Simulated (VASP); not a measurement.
Crystal: NbRu.

```
CELL_PARAMETERS angstrom
3.18400 0.00000 0.00000
0.00000 3.18400 0.00000
0.00000 0.00000 3.18400
ATOMIC_POSITIONS crystal
Ru 0.50000 0.50000 0.50000
Nb 0.00000 0.00000 0.00000
```

```yaml
Program: VASP 6.6.1
Task: relaxation of cell and atoms
Functional: LDA
Potentials_or_basis: VASP PAW LDA potentials, release 64 (Ru_pv, Nb_sv)
Cutoff: 600 eV
k_mesh: 8 × 8 × 8
Occupations: fermi-dirac, width 0.05 eV
Spin: no spin polarisation
```

At the start: pressure -13.9 GPa; volume 16.14 Å³/atom.

Task: Where does the relaxation end?

Result: Over 4 steps the energy falls by 43.1 meV/atom and the volume is 15.21 Å³/atom (-5.7 %); space group Pm-3m (No. 221, to 0.05 Å).

The path:
| step | energy change (eV) | largest force (eV/Å) | pressure (GPa) | volume (Å³) |
| --- | --- | --- | --- | --- |
| 1 | 0.0000 | 0.0000 | -13.94 | 32.28 |
| 2 | 0.5571 | 0.0000 | 55.36 | 26.15 |
| 3 | -0.0860 | 0.0000 | -0.91 | 30.51 |
| 4 | -0.0863 | 0.0000 | -0.17 | 30.42 |

Final structure:
```
CELL_PARAMETERS angstrom
3.12177 0.00000 0.00000
0.00000 3.12177 0.00000
0.00000 0.00000 3.12177
ATOMIC_POSITIONS crystal
Ru 0.50000 0.50000 0.50000
Nb 0.00000 0.00000 0.00000
```

Run time: the LDA cell relaxation behind this (2 atoms in its input) needed 62 s on one MPI rank of Intel Xeon Platinum 8375C (Ice Lake). The command was `mpirun -np 1 vasp_std > vasp.out`. The host was shared, so the time is rough.
